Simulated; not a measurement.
# Calculated with an electronic-structure code: Yb₃PbO, single run

The command:

```bash
dft run input.yaml --threads 1 --pin off --max-ram 2560MiB --backend cpu --events-out ev --progress --plain --runs-dir out
```

input.yaml:

```yaml
crystal:
  lattice:
    - [4.92168, 0.0, 0.0]
    - [0.0, 4.92168, 0.0]
    - [0.0, 0.0, 4.92168]
  atoms:
    - { symbol: Pb, position: [0.0, 0.0, 0.0] }
    - { symbol: O, position: [0.5, 0.5, 0.5] }
    - { symbol: Yb, position: [0.0, 0.5, 0.5] }
    - { symbol: Yb, position: [0.5, 0.0, 0.5] }
    - { symbol: Yb, position: [0.5, 0.5, 0.0] }
  symmetry: { tolerance: 0.0003 }
kpoints:
  mp_grid: { grid: [4, 4, 4], shift: [0, 0, 0] }
magnetization:
  spin_polarized: false
scf:
  occupations: { method: fermi_dirac, width: 0.3 }
  n_extra_bands: 0
  max_iter: 100
hamiltonian:
  pseudopotentials: { kind: paw }
  xc: r2scan
basis:
  ecutwfc: 500
output:
  forces: true
  stress: true
  eigenvalues: true
```

Origin of the cell: a database entry, scaled a little.

Output:

```
Error: inconsistent input (scf.n_extra_bands, scf.occupations.method): n_bands = 46 leaves no empty band above the 46 bands per channel that the deck's 92 electrons occupy, and the occupations search for the Fermi level (a smearing at a finite width, or tetrahedra): a level found among occupied bands alone can fill a metal as an insulator; raise scf.n_extra_bands until at least […]
```

Task: What went wrong?

Result: It holds too few bands: `scf.n_extra_bands` typed as 0; `scf.occupations` typed as { method: fermi_dirac, width: 0.3 }. The input was rejected before any iteration.

Cost: the run behind this (5 atoms in its input) lasted 0.23 s of wall time on one thread of AMD EPYC 9R45 (Zen 5). The host was shared, so the time is rough. The program was a development build.
